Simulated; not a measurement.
The system is TiO2.

```xyz
9
Lattice="2.9683 0.0000 0.0000 0.0002 4.7076 0.0000 1.4836 0.2424 7.0835" Properties=species:S:1:pos:R:3 pbc="T T T"
Ti    0.0111    0.0020    0.0050
Ti    1.4933    2.3377    2.2452
Ti    2.9797    2.6161    4.8486
O     1.4969    0.9041    0.9105
O     2.9795    1.5111    3.2009
O     1.4967    1.6498    5.7110
O     2.9804    3.3042    1.3825
O     1.4963    3.4427    3.8925
O     2.9811    4.0496    6.1826
```

The cell comes from a database or a generator and needn't be the stable form of this composition.

Program: an electronic-structure code. Alike in all runs: task band structure; potentials or basis all-electron LAPW, scalar-relativistic; no spin polarisation; cell as given; k mesh 9 × 6 × 4; smearing fermi-dirac 0.05 eV; basis error allowed 0.002 eV/atom.

Question: Order these runs on this cell by their pressure, lowest first.
A. level LDA; cutoff (eV) 379
B. level r2SCAN; cutoff (eV) 379
C. level PBEsol; cutoff (eV) 380

Answer: A (-8.5 GPa), C (-2.9 GPa), B (-1.3 GPa).

Runs at the PBE level aren't shown here.

Wall time of the runs with 9 atoms in the input: r2SCAN band structure, 99 s; PBEsol band structure, 1.8 min; LDA band structure, 1.8 min. They ran on 8 threads of Intel Xeon Platinum 8259CL (Skylake/Cascade Lake). This isn't a like-for-like benchmark. The hosts were shared, so the times are rough. The program was a development build.
